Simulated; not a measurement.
The system is TiAu.

```
Au Ti
1.0
     2.98648    0.00000    0.00000
    -1.49324    2.58636    0.00000
     0.00000    0.00000    4.55402
Au Ti
1 1
Direct
  0.33333 0.66667 0.50000
  0.00000 0.00000 0.00000
```

Measurements of this composition are mostly on another form, of space group No. 51.

| Property | Result |
| --- | --- |
| Program | unnamed code |
| Task | single point |
| Functional | PBE |
| Potentials or basis | all-electron LAPW, scalar-relativistic |
| Cutoff | 238 eV (chosen from the basis error) |
| Basis error allowed | 0.001 eV/atom |
| k mesh | 10 × 10 × 6 |
| Occupations | fermi-dirac, width 0.05 eV |
| Spin | no spin polarisation |

On this cell: pressure -1.2 GPa; largest force under 0.003 eV/Å; band gap on the k mesh none (metal or under the smearing width).

The same run follows on a disturbed copy (atoms moved at random, drawn with an rms of 0.05 Å):

```
Au Ti
1.0
     2.98648    0.00000    0.00000
    -1.49324    2.58636    0.00000
     0.00000    0.00000    4.55402
Au Ti
1 1
Direct
  0.32064 0.65722 0.50385
  0.01452 0.01342 0.99395
```

Question: What does the disturbed cell give?

Answer: The energy (extrapolated to zero smearing) moves by +6.1 meV/atom; pressure -0.9 GPa; largest force 0.304 eV/Å; band gap on the k mesh none (metal or under the smearing width).

Forces on the atoms (eV/Å):
```
Au   0.093  0.131 -0.258
Ti  -0.093 -0.131  0.258
```

Stress tensor (GPa, compression positive):
```
-1.68 -0.68 -0.07
-0.68 -0.06 -0.12
-0.07 -0.12 -1.03
```

Of two timed runs behind this (PBE single point; inputs of 2 atoms), the shorter took 30 s of wall time and the longer 2.9 min, on one thread of AMD EPYC 7R13 (Zen 3). Launch command: `dft run input.yaml --threads 1 --pin off --max-ram 3072MiB --backend cpu --events-out ev --progress --plain --runs-dir out`. The hosts were shared with other jobs. The program was a development build.
